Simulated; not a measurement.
Structure: ZrZnF6 (Fm-3m) from a database structure, at its r2SCAN minimum. The symmetry is Fm-3m (No. 225, cubic); a = 8.054 Å in the conventional setting, 16.32 Å³ an atom. Zr has 6 F at 2.01 Å; Zn has 6 F at 2.01 Å; F has 1 Zr at 2.01 Å and 1 Zn at 2.01 Å.

4 runs of a PAW code on this cell differ in the functional (and in the settings that go with it). Levels are in eV from each run's valence top; v1 is the last filled band, c1 the first empty one.

Run A, mean stress +0.3 GPa (compression positive):

| point | v4 | v3 | v2 | v1 | c1 | c2 |
| --- | --- | --- | --- | --- | --- | --- |
| Γ | -1.11 | -0.54 | -0.54 | -0.54 | 8.71 | 8.71 |
| X | -0.86 | -0.86 | -0.79 | -0.55 | 8.73 | 8.88 |
| U | -0.84 | -0.66 | -0.66 | -0.40 | 8.75 | 8.83 |
| L | -0.90 | -0.81 | 0.00 | 0.00 | 8.69 | 8.79 |
| W | -0.86 | -0.75 | -0.75 | -0.34 | 8.79 | 8.79 |

Run B, mean stress +3.0 GPa (compression positive):

| point | v4 | v3 | v2 | v1 | c1 | c2 |
| --- | --- | --- | --- | --- | --- | --- |
| Γ | -0.87 | -0.74 | -0.74 | -0.74 | 6.29 | 6.29 |
| X | -0.87 | -0.87 | -0.74 | -0.60 | 6.31 | 6.45 |
| U | -0.89 | -0.85 | -0.52 | -0.36 | 6.32 | 6.40 |
| L | -1.07 | -0.99 | 0.00 | 0.00 | 6.26 | 6.36 |
| W | -0.90 | -0.87 | -0.66 | -0.30 | 6.36 | 6.36 |

Run C, mean stress 0.0 GPa (compression positive):

| point | v4 | v3 | v2 | v1 | c1 | c2 |
| --- | --- | --- | --- | --- | --- | --- |
| Γ | -0.87 | -0.87 | -0.83 | -0.83 | 6.82 | 6.82 |
| X | -0.94 | -0.88 | -0.83 | -0.57 | 6.83 | 6.97 |
| U | -0.98 | -0.97 | -0.50 | -0.35 | 6.85 | 6.93 |
| L | -1.22 | -1.13 | 0.00 | 0.00 | 6.80 | 6.89 |
| W | -1.02 | -0.94 | -0.63 | -0.28 | 6.89 | 6.89 |

Run D, mean stress +0.2 GPa (compression positive):

| point | v4 | v3 | v2 | v1 | c1 | c2 |
| --- | --- | --- | --- | --- | --- | --- |
| Γ | -1.11 | -0.55 | -0.55 | -0.55 | 9.50 | 9.50 |
| X | -0.87 | -0.87 | -0.80 | -0.56 | 9.52 | 9.67 |
| U | -0.85 | -0.67 | -0.66 | -0.40 | 9.53 | 9.62 |
| L | -0.91 | -0.83 | 0.00 | 0.00 | 9.48 | 9.58 |
| W | -0.86 | -0.76 | -0.76 | -0.34 | 9.58 | 9.58 |

**Question.** Match the runs to PBE, r2SCAN, HSE06, PBE0.

**Answer.** A is HSE06, B is PBE, C is r2SCAN, D is PBE0. In order of the gap: PBE 6.26, r2SCAN 6.80, HSE06 8.69, PBE0 9.48 eV.

No spin polarisation and no zero-point or thermal motion.

The runs are scalar-relativistic, without spin-orbit coupling.

The program warns that its thresholds are loose for a hybrid's stress.

The meshes of the hybrids are coarse, so their gaps aren't converged to the digits shown.

Wall times with 8 atoms in the input: PBE band structure, 3.6 s; r2SCAN single point, 4.7 s; PBE relaxation, 11 s; r2SCAN relaxation, 18 s; HSE06 single point, 83 s; PBE0 single point, 89 s. They ran on 4 threads of Arm Neoverse V1. Launch command: `dft run input.yaml --threads 4 --pin off --max-ram 5529MiB --backend cpu --events-out ev --progress --plain --runs-dir out`. The times give a sense of scale, and aren't a controlled comparison. The hosts were shared, and the program was a development build.
